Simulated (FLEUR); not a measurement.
# TaAl3 (I4/mmm) in FLEUR: further runs

The runs below take TaAl3 through band structure, equation of state, with LDA.

Program: FLEUR MaX-R8.1 (later development tree). These are calculated values, not measurements. Logs are shortened: lines on timing, memory, paths and dates and some standing lists are left out, and cuts for length are marked.

## Step 1: Starting point

The structure is tetragonal, space group I4/mmm (No. 139). Conventional cell: a = 3.841 Å, b = 3.841 Å, c = 8.540 Å, α = 90.00°, β = 90.00°, γ = 90.00°. Ta (site symmetry 4/mmm) is surrounded by 12 Al at 2.72 to 2.87 Å. Al (site symmetry -4m2) has 8 Al at 2.72 to 2.87 Å and 4 Ta at 2.87 Å as nearest neighbours. Al (site symmetry 4/mmm) has 4 Ta at 2.72 Å and 8 Al at 2.87 Å as nearest neighbours.

## Step 2: Band structure, LDA

Contents of inp.xml:

```xml
<?xml version="1.0" encoding="UTF-8" standalone="no"?>
<fleurInput fleurInputVersion="0.39">
   <comment>
      TaAl3                                                                                               
   </comment>
   <calculationSetup>
      <cutoffs Kmax="4.95" Gmax="15.3" GmaxXC="15.3" numbands="0"/>
      <scfLoop itmax="60" minDistance="0.00001" maxIterBroyd="15" imix="Anderson" alpha="0.05" precondParam="0.0" spinf="2.0" sdNocoIR="T"/>
      <coreElectrons ctail="T" frcor="F" kcrel="0" coretail_lmax="0"/>
      <xcFunctional name="vwn" relativisticCorrections="F"/>
      <magnetism jspins="1"/>
      <soc l_soc="F" theta="0.0" phi="0.0" spav="F"/>
      <expertModes spex="0" secvar="F"/>
      <geometryOptimization l_f="F" forcealpha="1.0" forcemix="BFGS" epsdisp="0.00001" epsforce="0.00001"/>
      <ldaU l_linMix="F" mixParam="0.05" spinf="1.0"/>
   </calculationSetup>
   <cell>
      <bzIntegration valenceElectrons="60.0" mode="hist" fermiSmearingEnergy="0.00183747">
         <kPointListSelection listName="default-1"/>
         <!-- k-points included here -->
         <xi:include xmlns:xi="http://www.w3.org/2001/XInclude" href="kpts.xml"> </xi:include>
      </bzIntegration>
      <!-- symmetry operations included here -->
      <xi:include xmlns:xi="http://www.w3.org/2001/XInclude" href="sym.xml"> </xi:include>
      <bulkLattice scale="1.0">
         <bravaisMatrix>
[... 34 lines left out ...]
         <lo type="SCLO" l="2" n="3" eDeriv="2"/>
         <lo type="SCLO" l="3" n="4" eDeriv="2"/>
      </species>
   </atomSpecies>
   <atomGroups>
      <atomGroup species="Tantalum (Ta)">
         <relPos label="                   1">1.000/2.000 1.000/2.000 .0000000000</relPos>
         <force calculate="T" relaxXYZ="TTT"/>
      </atomGroup>
      <atomGroup species="Aluminum (Al)">
         <relPos label="                   2">1.000/4.000 -1.000/4.000 1.000/2.000</relPos>
         <relPos label="                   3">-1.000/4.000 1.000/4.000 1.000/2.000</relPos>
         <force calculate="T" relaxXYZ="TTT"/>
      </atomGroup>
      <atomGroup species="Aluminum (Al)">
         <relPos label="                   4">.0000000000 .0000000000 .0000000000</relPos>
         <force calculate="T" relaxXYZ="TTT"/>
      </atomGroup>
   </atomGroups>
   <output dos="F" band="F" slice="F">
      <checks vchk="F" cdinf="F"/>
      <bandDOS minEnergy="-.5*Htr" maxEnergy="0.5*Htr" sigma="0.015" storeEVData="T"/>
      <vacuumDOS vacdos="F" integ="F" star="F" nstars="0" locx1="0.0" locy1="0.0" locx2="0.0" locy2="0.0" nstm="0" tworkf="0.0"/>
      <unfoldingBand unfoldBand="F" supercellX="1" supercellY="1" supercellZ="1"/>
      <plotting iplot="0" polar="F">
         <plot TwoD="T" vec1="  1.0  0.0  0.0" vec2="  0.0  1.0  0.0" vec3="  0.0  0.0  1.0" zero="  0.0  0.0  0.0" file="plot"/>
      </plotting>
      <chargeDensitySlicing numkpt="0" minEigenval="0.0" maxEigenval="0.0" nnne="0" pallst="F"/>
      <specialOutput eonly="F"/>
      <moessbauerParams electricFieldGradient="T" isomerShift="T" coreHyperfine="T" valenceHyperfine="T"/>
      <magneticCircularDichroism mcd="F" energyLo="-10.0" energyUp="0.0"/>
   </output>
  <!-- We include the file relax.xml here to enable relaxations (see documentation) -->
  <xi:include xmlns:xi="http://www.w3.org/2001/XInclude" href="relax.xml"> <xi:fallback/> </xi:include>
</fleurInput>
```

Contents of crystal.txt:

```
TaAl3
&input cartesian=F /
-1.9206000000  1.9206000000  4.2701000000
1.9206000000  -1.9206000000  4.2701000000
1.9206000000  1.9206000000  -4.2701000000
1.8897261246
1.0 1.0 1.0

4
73 0.5000000000  0.5000000000  0.0000000000
13 0.2500000000  0.7500000000  0.5000000000
13 0.7500000000  0.2500000000  0.5000000000
13 0.0000000000  0.0000000000  0.0000000000

&kpt div1=10 div2=10 div3=10 gamma=T /
```

Contents of inp.xml (bands):

```
<?xml version="1.0" encoding="UTF-8" standalone="no"?>
<fleurInput fleurInputVersion="0.39">
   <comment>
      TaAl3                                                                                               
   </comment>
   <calculationSetup>
      <cutoffs Kmax="4.95" Gmax="15.3" GmaxXC="15.3" numbands="0"/>
      <scfLoop itmax="60" minDistance="0.00001" maxIterBroyd="15" imix="Anderson" alpha="0.05" precondParam="0.0" spinf="2.0" sdNocoIR="T"/>
      <coreElectrons ctail="T" frcor="F" kcrel="0" coretail_lmax="0"/>
      <xcFunctional name="vwn" relativisticCorrections="F"/>
      <magnetism jspins="1"/>
      <soc l_soc="F" theta="0.0" phi="0.0" spav="F"/>
      <expertModes spex="0" secvar="F"/>
      <geometryOptimization l_f="F" forcealpha="1.0" forcemix="BFGS" epsdisp="0.00001" epsforce="0.00001"/>
      <ldaU l_linMix="F" mixParam="0.05" spinf="1.0"/>
   </calculationSetup>
   <cell>
      <bzIntegration valenceElectrons="60.0" mode="hist" fermiSmearingEnergy="0.00183747">
         <kPointListSelection listName="path-1"/>
         <!-- k-points included here -->
         <xi:include xmlns:xi="http://www.w3.org/2001/XInclude" href="kpts.xml"> </xi:include>
      </bzIntegration>
      <!-- symmetry operations included here -->
      <xi:include xmlns:xi="http://www.w3.org/2001/XInclude" href="sym.xml"> </xi:include>
[... 36 lines left out ...]
         <lo type="SCLO" l="2" n="3" eDeriv="2"/>
         <lo type="SCLO" l="3" n="4" eDeriv="2"/>
      </species>
   </atomSpecies>
   <atomGroups>
      <atomGroup species="Tantalum (Ta)">
         <relPos label="                   1">1.000/2.000 1.000/2.000 .0000000000</relPos>
         <force calculate="T" relaxXYZ="TTT"/>
      </atomGroup>
      <atomGroup species="Aluminum (Al)">
         <relPos label="                   2">1.000/4.000 -1.000/4.000 1.000/2.000</relPos>
         <relPos label="                   3">-1.000/4.000 1.000/4.000 1.000/2.000</relPos>
         <force calculate="T" relaxXYZ="TTT"/>
      </atomGroup>
      <atomGroup species="Aluminum (Al)">
         <relPos label="                   4">.0000000000 .0000000000 .0000000000</relPos>
         <force calculate="T" relaxXYZ="TTT"/>
      </atomGroup>
   </atomGroups>
   <output dos="F" band="T" slice="F">
      <checks vchk="F" cdinf="F"/>
      <bandDOS minEnergy="-.5*Htr" maxEnergy="0.5*Htr" sigma="0.015" storeEVData="T"/>
      <vacuumDOS vacdos="F" integ="F" star="F" nstars="0" locx1="0.0" locy1="0.0" locx2="0.0" locy2="0.0" nstm="0" tworkf="0.0"/>
      <unfoldingBand unfoldBand="F" supercellX="1" supercellY="1" supercellZ="1"/>
      <plotting iplot="0" polar="F">
         <plot TwoD="T" vec1="  1.0  0.0  0.0" vec2="  0.0  1.0  0.0" vec3="  0.0  0.0  1.0" zero="  0.0  0.0  0.0" file="plot"/>
      </plotting>
      <chargeDensitySlicing numkpt="0" minEigenval="0.0" maxEigenval="0.0" nnne="0" pallst="F"/>
      <specialOutput eonly="F"/>
      <moessbauerParams electricFieldGradient="T" isomerShift="T" coreHyperfine="T" valenceHyperfine="T"/>
      <magneticCircularDichroism mcd="F" energyLo="-10.0" energyUp="0.0"/>
   </output>
  <!-- We include the file relax.xml here to enable relaxations (see documentation) -->
  <xi:include xmlns:xi="http://www.w3.org/2001/XInclude" href="relax.xml"> <xi:fallback/> </xi:include>
</fleurInput>
```

Potentials or basis: all-electron, FLAPW.

Run with:

```console
$ inpgen -f crystal.txt -profile fastHighL
$ # inp.xml edited to the form shown
$ fleur_MPI
$ fleur_MPI   # second run, on inp.xml (bands)
```

The program printed:

```text
Welcome to FLEUR        (www.flapw.de)
      MaX-Release 8.1          (www.max-centre.eu)

 ========== k-point set info ==========
 Selected k-point list: default-1
 k-point list type: mesh
 10 x 10 x 10
 Number of k points: 102

 ------------Calculation Setup---------------------------
 Number of MPI-tasks      :            1
 Number of PE/node        :            1
 Number of OMP-threads    :            1
 Most efficient MPI parallelization for:
           1           2           3           6          17          34          51         102
 Additional eigenvalue parallelization possible
 Number of basis functions:          998
 Approximate size of matrices (H+S) per k-point:         0.015 GB
 --------------------------------------------------------
 Iteration:     1   Distance:       7.47354510 me/bohr^3
 Iteration:     2   Distance:       6.88962534 me/bohr^3
 Iteration:     3   Distance:       3.52768235 me/bohr^3
 Iteration:     4   Distance:       0.77871238 me/bohr^3
 Iteration:     5   Distance:       0.67277629 me/bohr^3
 Iteration:     6   Distance:       0.24996581 me/bohr^3
 Iteration:     7   Distance:       0.07283284 me/bohr^3
 Iteration:     8   Distance:       0.06445613 me/bohr^3
 Iteration:     9   Distance:       0.01530108 me/bohr^3
 Iteration:    10   Distance:       0.00355135 me/bohr^3
 Iteration:    11   Distance:       0.00272388 me/bohr^3
 Iteration:    12   Distance:       0.00145194 me/bohr^3
 Iteration:    13   Distance:       0.00006697 me/bohr^3
 Iteration:    14   Distance:       0.00007498 me/bohr^3
 Iteration:    15   Distance:       0.00000324 me/bohr^3

 ********************************************************************
 Run finished successfully
 Stop message:
   all done
 ********************************************************************
```

output (bands):

```text
Welcome to FLEUR        (www.flapw.de)
      MaX-Release 8.1          (www.max-centre.eu)

 ========== k-point set info ==========
 Selected k-point list: path-1
 k-point list type: path
 Number of k points: 60

 ------------Calculation Setup---------------------------
 Number of MPI-tasks      :            1
 Number of PE/node        :            1
 Number of OMP-threads    :            1
 Most efficient MPI parallelization for:
           1           2           3           4           5           6          10          12          15          20          30          60
 Additional eigenvalue parallelization possible
 Number of basis functions:         1000
 Approximate size of matrices (H+S) per k-point:         0.015 GB
 --------------------------------------------------------
 Fermi energy correction for metals:
 Fermi energy in bands.* files may not be consistent with last density.
 Please correct it manually (e.g. in band.gnu file).

 Note: Band structure data (together with different weights) is also stored in the banddos.hdf file.
       A convenient way of extracting and plotting the data from that file is by making use of the

 ********************************************************************
 Run finished successfully
 Stop message:
   Charge density postprocessing done.
 ********************************************************************
```

out.xml (last iteration):

```text
<iteration numberForCurrentRun="   15" overallNumber="   15">
         <energyParameters units="Htr">
            <atomicEP atomType="1" spin="1" branch="6s" branchLowest="-2.10" branchHighest="1.68" value="0.2002724611"/>
            <atomicEP atomType="1" spin="1" branch="6p" branchLowest="-0.83" branchHighest="2.50" value="0.3405144492"/>
            <atomicEP atomType="1" spin="1" branch="5d" branchLowest="-7.57" branchHighest="0.77" value="0.3468413701"/>
            <atomicEP atomType="1" spin="1" branch="4f" branchLowest="-9.99" branchHighest="-0.34" value="-0.3125798236"/>
            <loAtomicEP atomType="1" spin="1" branch="5s" branchLowest="-19.22" branchHighest="-2.10" value="-2.1106084596"/>
            <loAtomicEP atomType="1" spin="1" branch="5p" branchLowest="-14.10" branchHighest="-0.83" value="-0.9020075533"/>
            <loAtomicEP atomType="1" spin="1" branch="5d" branchLowest="-7.57" branchHighest="0.77" value="0.3426673862"/>
            <loAtomicEP atomType="1" spin="1" branch="4f" branchLowest="-9.99" branchHighest="-0.34" value="-0.3369276642"/>
            <atomicEP atomType="2" spin="1" branch="3s" branchLowest="-3.37" branchHighest="2.11" value="0.0783244423"/>
            <atomicEP atomType="2" spin="1" branch="3p" branchLowest="-1.97" branchHighest="2.52" value="0.2211645339"/>
            <atomicEP atomType="2" spin="1" branch="3d" branchLowest="-9.99" branchHighest="2.62" value="0.3904287184"/>
            <atomicEP atomType="2" spin="1" branch="4f" branchLowest="-9.99" branchHighest="5.08" value="0.5548984447"/>
            <loAtomicEP atomType="2" spin="1" branch="2s" branchLowest="-54.70" branchHighest="-3.37" value="-3.3791293349"/>
            <loAtomicEP atomType="2" spin="1" branch="2p" branchLowest="-9.99" branchHighest="-1.97" value="-1.9900643719"/>
            <loAtomicEP atomType="2" spin="1" branch="3d" branchLowest="-9.99" branchHighest="2.62" value="0.3904289850"/>
            <loAtomicEP atomType="2" spin="1" branch="4f" branchLowest="-9.99" branchHighest="5.08" value="0.5549011006"/>
            <atomicEP atomType="3" spin="1" branch="3s" branchLowest="-3.37" branchHighest="2.10" value="0.0676391364"/>
            <atomicEP atomType="3" spin="1" branch="3p" branchLowest="-1.98" branchHighest="2.51" value="0.2102597400"/>
            <atomicEP atomType="3" spin="1" branch="3d" branchLowest="-9.99" branchHighest="2.61" value="0.3793900544"/>
            <atomicEP atomType="3" spin="1" branch="4f" branchLowest="-9.99" branchHighest="5.07" value="0.5438230171"/>
            <loAtomicEP atomType="3" spin="1" branch="2s" branchLowest="-54.70" branchHighest="-3.37" value="-3.3838731142"/>
            <loAtomicEP atomType="3" spin="1" branch="2p" branchLowest="-9.99" branchHighest="-1.98" value="-1.9948870112"/>
            <loAtomicEP atomType="3" spin="1" branch="3d" branchLowest="-9.99" branchHighest="2.61" value="0.3793903538"/>
            <loAtomicEP atomType="3" spin="1" branch="4f" branchLowest="-9.99" branchHighest="5.07" value="0.5438257106"/>
         </energyParameters>
         <eigenvalues>
            <eigenvaluesAt spin="1" ikpt="1" k_x="0.00000000" k_y="0.00000000" k_z="0.00000000">
                      -3.3838301471       -3.3791626895       -3.3790070475       -2.1106465192       -1.9965330802
                      -1.9938084503       -1.9938084503       -1.9905498987       -1.9905498987       -1.9897939205
[... 89 lines left out ...]
               <shell n="3" l="0" isomerShift="36997.23152"/>
               <shell n="3" l="1" isomerShift="2437.42690"/>
               <shell n="4" l="0" isomerShift="9141.87963"/>
               <shell n="3" l="2" isomerShift="0.00094"/>
               <shell n="4" l="1" isomerShift="588.13316"/>
               <shell n="4" l="2" isomerShift="0.00023"/>
            </coreIsomerShift>
            <coreIsomerShift atomType="2" isTotal="1388.84317">
               <shell n="1" l="0" isomerShift="1388.84317"/>
            </coreIsomerShift>
            <coreIsomerShift atomType="3" isTotal="1388.82808">
               <shell n="1" l="0" isomerShift="1388.82808"/>
            </coreIsomerShift>
            <isomerShift atomType="1" nucleusRadius="0.0001336" averageDensity="1391034.76186"/>
            <isomerShift atomType="2" nucleusRadius="0.0000708" averageDensity="1486.93270"/>
            <isomerShift atomType="3" nucleusRadius="0.0000708" averageDensity="1487.39064"/>
            <electricFieldGradient atomType="1" VXX="1.11277" VYY="1.11277" VZZ="-2.22555" asymParam="0.00000">
            </electricFieldGradient>
            <electricFieldGradient atomType="2" VXX="0.04746" VYY="0.04746" VZZ="-0.09491" asymParam="0.00000">
            </electricFieldGradient>
            <electricFieldGradient atomType="3" VXX="-0.22155" VYY="-0.22155" VZZ="0.44310" asymParam="0.00000">
            </electricFieldGradient>
         </moessbauerParams>
         <totalEnergy                                    value="   -16342.7598265746" units="Htr">
            <sumOfEigenvalues                            value="    -9936.2607893152">
               <coreElectrons value="-9869.0277793802"/>
               <valenceElectrons value="-67.2330099350"/>
            </sumOfEigenvalues>
            <densityCoulombPotentialIntegral value="-27711.5355423647"/>
            <densityEffectivePotentialIntegral value="-28191.1129979395"/>
            <chargeDenXCDenIntegral value="-361.5805588542"/>
            <FockExchangeEnergyValence value="0.0000000000"/>
            <FockExchangeEnergyCore value="0.0000000000"/>
            <atomTypeDependentContributions atomType="1">
               <electronNucleiInteractionDifferentMTs value="19467.3217346179"/>
               <MadelungTerm value="-33.1704774357"/>
            </atomTypeDependentContributions>
            <atomTypeDependentContributions atomType="2">
               <electronNucleiInteractionDifferentMTs value="570.4980186967"/>
               <MadelungTerm value="-16.0232066345"/>
            </atomTypeDependentContributions>
            <atomTypeDependentContributions atomType="3">
               <electronNucleiInteractionDifferentMTs value="285.3909494348"/>
               <MadelungTerm value="-7.8593183427"/>
            </atomTypeDependentContributions>
            <tkbTimesEntropy value="0.0002127042"/>
            <freeEnergy value="-16342.7600392788"/>
            <extrapolationTo0K value="-16342.7599329267"/>
         </totalEnergy>
         <densityConvergence units="me/bohr^3">
            <chargeDensity spin="1" distance="0.0000032432"/>
         </densityConvergence>
      </iteration>
```

Run time: 6.2 min. Hardware: 1 thread of Intel Xeon 6975P-C (Granite Rapids), shared host; peak memory 0.14 GiB.

Results:

```
Free energy                                           : -444709.1558 eV
Band gap along the path                               : none (metal or under the smearing width)
Valence electrons inside the program's atomic spheres : Ta 25.42; Al 8.91, 8.93 (radii Ta 2.66, Al 1.98 bohr)
```

Levels at the corners of the path, in eV from the Fermi level:
```
point  band 26  band 27  band 28  band 29  band 30  band 31  band 32  band 33  band 34  band 35
    Γ    -2.95    -2.86    -2.23    -2.23     0.14     1.33     1.33     1.64     2.05     4.32
    X    -5.36    -4.11    -3.41    -3.00    -2.14     1.06     1.99     2.47     2.73     3.16
    Y    -5.34    -4.49    -2.87    -2.30    -2.00     1.40     1.60     2.03     3.47     3.50
    S    -6.70    -2.19    -1.82    -1.39    -0.24     1.16     1.89     2.42     2.95     3.78
    Γ    -2.95    -2.86    -2.23    -2.23     0.14     1.33     1.33     1.64     2.05     4.32
    Z    -3.43    -1.34    -1.34    -1.29    -0.05    -0.05     0.33     2.90     5.23     5.46
   S1    -6.70    -2.19    -1.82    -1.39    -0.24     1.16     1.89     2.42     2.95     3.78
    N    -4.80    -3.28    -2.26    -1.34    -0.34     1.53     1.63     2.57     3.05     3.89
    P    -5.41    -5.03    -2.61    -2.61    -1.66    -0.19     1.38     1.99     3.50     3.50
   Y1    -5.34    -4.49    -2.87    -2.30    -2.00     1.40     1.60     2.03     3.47     3.50
    Z    -3.43    -1.34    -1.34    -1.29    -0.05    -0.05     0.33     2.90     5.23     5.46
    X    -5.36    -4.11    -3.41    -3.00    -2.14     1.06     1.99     2.47     2.73     3.16
    P    -5.41    -5.03    -2.61    -2.61    -1.66    -0.19     1.38     1.99     3.50     3.50
```

Core levels (eV from the Fermi level):
| atom | levels |
| --- | --- |
| 1 Ta | 1s1/2 -67217.6, 2s1/2 -11538.2, 2p1/2 -11029.6, 2p3/2 -9760.7, 3s1/2 -2638.6, 3p1/2 -2412.2, 3p3/2 -2139.1, 4s1/2 -533.1, 3d3/2 -1755.9, 3d5/2 -1696.4, 4p1/2 -439.8, 4p3/2 -376.7, 4d3/2 -223.2, 4d5/2 -211.6 |
| 2 Al | 1s1/2 -1498.7 |
| 3 Al | 1s1/2 -1498.7 |
| 4 Al | 1s1/2 -1498.8 |

Caveat: spin-orbit coupling is left out, which moves the levels of the heavy elements.

## Step 3: Equation of state, LDA, 14.81 Å³/atom (volume scaled by 0.94)

Changes to inp.xml since step 2:

```diff
@@ -6,3 +6,3 @@
    <calculationSetup>
-      <cutoffs Kmax="4.95" Gmax="15.3" GmaxXC="15.3" numbands="0"/>
+      <cutoffs Kmax="5.1" Gmax="15.8" GmaxXC="15.8" numbands="0"/>
       <scfLoop itmax="60" minDistance="0.00001" maxIterBroyd="15" imix="Anderson" alpha="0.05" precondParam="0.0" spinf="2.0" sdNocoIR="T"/>
@@ -24,3 +24,3 @@
       <xi:include xmlns:xi="http://www.w3.org/2001/XInclude" href="sym.xml"> </xi:include>
-      <bulkLattice scale="1.0">
+      <bulkLattice scale="0.9795861087">
          <bravaisMatrix>
@@ -34,3 +34,3 @@
       <species name="Tantalum (Ta)" element="Ta" atomicNumber="73">
-         <mtSphere radius="2.66" gridPoints="879" logIncrement="0.015"/>
+         <mtSphere radius="2.64" gridPoints="879" logIncrement="0.015"/>
          <atomicCutoffs lmax="10" lnonsphr="10"/>
@@ -49,3 +49,3 @@
       <species name="Aluminum (Al)" element="Al" atomicNumber="13">
-         <mtSphere radius="1.98" gridPoints="655" logIncrement="0.017"/>
+         <mtSphere radius="1.92" gridPoints="655" logIncrement="0.017"/>
          <atomicCutoffs lmax="8" lnonsphr="8"/>
```

Potentials or basis: all-electron, FLAPW.

Run with:

```console
$ inpgen -f crystal.txt -profile fastHighL
$ # inp.xml edited to the form shown
$ fleur_MPI
```

Wall time 6.3 min (1 thread of Intel Xeon 6975P-C (Granite Rapids), shared host); peak memory 0.15 GiB.

It converged, with:

```
Free energy                                           : -444709.1759 eV
Band gap on the k mesh                                : none (metal or under the smearing width)
Valence electrons inside the program's atomic spheres : Ta 25.50; Al 8.84, 8.87 (radii Ta 2.64, Al 1.92 bohr)
```

[end of part 1 of 2]
